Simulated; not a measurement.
SiS2: the effect of functional

SiS2:

```xyz
6
Lattice="-2.7820 4.7725 2.7760 2.7820 -4.7725 2.7760 2.7820 4.7725 -2.7760" Properties=species:S:1:pos:R:3 pbc="T T T"
S     1.1618   -1.1282    2.7760
S     1.6202    5.9007    0.0000
S     1.6202    3.6443    2.7760
S     1.1618    1.1282    0.0000
Si    0.0000    0.0000    1.3880
Si    0.0000    0.0000    4.1640
```

Alike in all runs:

```yaml
Program: an electronic-structure code
Task: band structure
Potentials_or_basis: all-electron LAPW, scalar-relativistic
Basis_error_allowed: 0.002 eV/atom
k_mesh: 7 × 7 × 7
Occupations: fermi-dirac, width 0.05 eV
Spin: no spin polarisation
```

| functional | cutoff | gap on the mesh (eV) | pressure (GPa) | largest force (eV/Å) |
| --- | --- | --- | --- | --- |
| PBEsol | 251 eV (chosen from the basis error) | ? | ? | ? |
| LDA | 252 eV (chosen from the basis error) | 2.58 | -0.9 | 0.02 |
| r2SCAN | 250 eV (chosen from the basis error) | 3.17 | 0.6 | 0.02 |

Problem. What does the run with functional PBEsol give?

Solution. gap on the mesh 2.69 eV; pressure 0.8 GPa; largest force 0.18 eV/Å.

A k mesh can miss the band edges.

Runs at the PBE level aren't shown here.

Wall time of the runs with 6 atoms in the input: r2SCAN band structure, 86 s; LDA band structure, 91 s; PBEsol band structure, 96 s. They ran on 4 threads of Intel Xeon at 2.5 GHz (Skylake/Cascade Lake). This isn't a like-for-like benchmark. The hosts were shared, so the times are rough. The program was a development build.
